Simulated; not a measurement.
Runs of the program on YbAl3. The structure is cubic, space group Pm-3m (No. 221). Conventional cell: a = 4.292 Å, b = 4.292 Å, c = 4.292 Å, α = 90.00°, β = 90.00°, γ = 90.00°. Around Yb (site symmetry m-3m) lie 12 Al at 3.03 Å. Al (site symmetry 4/mmm) is surrounded by 4 Yb at 3.03 Å and 8 Al at 3.03 Å. The cell comes from a database or a generator and needn't be the stable form of this composition.

```csv
task,level,spin,cell,k mesh,points for each segment of the path,atoms under strain,gap on the mesh (eV),pressure (GPa),moment (μB)
relaxation of cell and atoms,PBEsol,"collinear, ferromagnetic start",relaxed,6 × 6 × 6,-,-,none,0.0,0.00
phonons,LDA,"collinear, ferromagnetic start",as given,5 × 5 × 5,-,-,none,-,0.00
band structure,PBEsol,"collinear, ferromagnetic start",as given,6 × 6 × 6,14,-,none,(a),0.00
elastic constants,LDA,"collinear, ferromagnetic start",as given,5 × 5 × 5,-,relaxed,none,-6.9,0.00
band structure,LDA,"non-collinear, ferromagnetic start, SOC",as given,5 × 5 × 5,14,-,none,-7.3,0.00
```

Alike in all rows: potentials or basis built-in PAW; cutoff (eV) 420; smearing fermi-dirac 0.05 eV.

Fill in the values left out.

(a) -5.0.

Caveats: without U or exact exchange the f levels are misplaced, which can close gaps and shift moments and volumes; the PAW data sets come from PBE, with cores solved anew for the run's functional, which leaves a small shift of forces and pressure; spin-orbit coupling is left out, which moves the levels of the heavy elements (some runs); the starting moments weren't kept (some runs); the plane-wave basis is chosen anew once the cell has moved, so the energies of steps on either side of that aren't comparable (some runs); the cell is more than 3 GPa from zero pressure, which shifts response properties (some runs); elastic constants of metals need much finer meshes, so these are rough (some runs).

A k mesh can miss the band edges, and rows without SOC leave out spin-orbit coupling on Yb.

A gap of «none» marks a metal or a gap under the smearing width.

Runs at the PBE level aren't shown here.

Wall-clock times: PBEsol cell relaxation (4 atoms), 4.2 s; LDA elastic-constant run (4 atoms), 4.5 s; LDA phonon run, 9.4 s; PBEsol band structure (4 atoms), 34 s; LDA band structure with spin-orbit coupling (4 atoms), 66 s. They ran on 2 threads of various AMD EPYC, Arm Neoverse and Intel Xeon processors. Launch command: `dft run input.yaml --threads 2 --pin off --max-ram 5632MiB --backend cpu --events-out ev --progress --plain --runs-dir out`. This isn't a like-for-like benchmark. The hosts were shared, so the times are rough. The program was a development build.
